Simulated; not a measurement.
# BeTl2F4: field gradients at two levels of theory

Cell: a refined structure from the COD, ions relaxed with PBE at fixed cell.

```cif
data_BeTl2F4
_symmetry_space_group_name_H-M 'Pnma'
_symmetry_Int_Tables_number 62
_cell_length_a 7.7238
_cell_length_b 5.9023
_cell_length_c 10.4499
_cell_angle_alpha 90.000
_cell_angle_beta 90.000
_cell_angle_gamma 90.000
loop_
_atom_site_label
_atom_site_type_symbol
_atom_site_symmetry_multiplicity
_atom_site_Wyckoff_symbol
_atom_site_fract_x
_atom_site_fract_y
_atom_site_fract_z
Be Be 4 c 0.2339 0.2500 0.4199
Tl5 Tl 4 c 0.1653 0.2500 0.0881
Tl9 Tl 4 c 0.9894 0.2500 0.6920
F13 F 8 d 0.3074 0.0322 0.3535
F21 F 4 c 0.0322 0.2500 0.4150
F25 F 4 c 0.3015 0.2500 0.5626
```

One atom of each set is listed.

First run. All values are calculated (DFT, PBE, plane waves and PAW, scalar-relativistic, 420 eV cutoff, Γ-centred 3×4×3 k-points, Fermi–Dirac smearing 0.02 eV), not measured.

```json
{"site": "Be", "V_zz (10²¹ V/m²)": "0.069", "η": "0.73"}
{"site": "Tl5", "V_zz (10²¹ V/m²)": "1.97", "η": "0.72"}
{"site": "Tl9", "V_zz (10²¹ V/m²)": "-3.76", "η": "0.85"}
{"site": "F13", "V_zz (10²¹ V/m²)": "4.78", "η": "0.02"}
{"site": "F21", "V_zz (10²¹ V/m²)": "5.77", "η": "0.11"}
{"site": "F25", "V_zz (10²¹ V/m²)": "4.49", "η": "0.04"}
```

Second run. The same atoms and settings, except that the functional is r2SCAN and the cutoff is 500 eV.

Q: What does the second run give?

A: 

```
site   V_zz     η  change of V_zz
  Be  0.068  0.72            0.00
 Tl5   1.89  0.62           -0.08
 Tl9  -3.63  0.86           +0.13
 F13   4.72  0.04           -0.06
 F21   5.59  0.09           -0.18
 F25   4.44  0.04           -0.05
```

The largest change of V_zz is on F21, from 5.77 to 5.59. In per cent, |V_zz| changes by -4 on Tl, -3 to -1 on F (all sites that start above 0.5).

Spin–orbit coupling is left out, which by the program's warning shifts gradients at and beside Tl by some per cent, and by up to a factor of two.

Timing: of two timed runs behind this (inputs of 28 atoms), the shorter took 2.2 min of wall time and the longer 3.3 min, on one thread of Arm Neoverse V2. Launch command: `dft run input.yaml --threads 1 --pin off --max-ram 3072MiB --backend cpu --events-out ev --progress --plain --runs-dir out`. The hosts were shared with other jobs. The program was a development build.
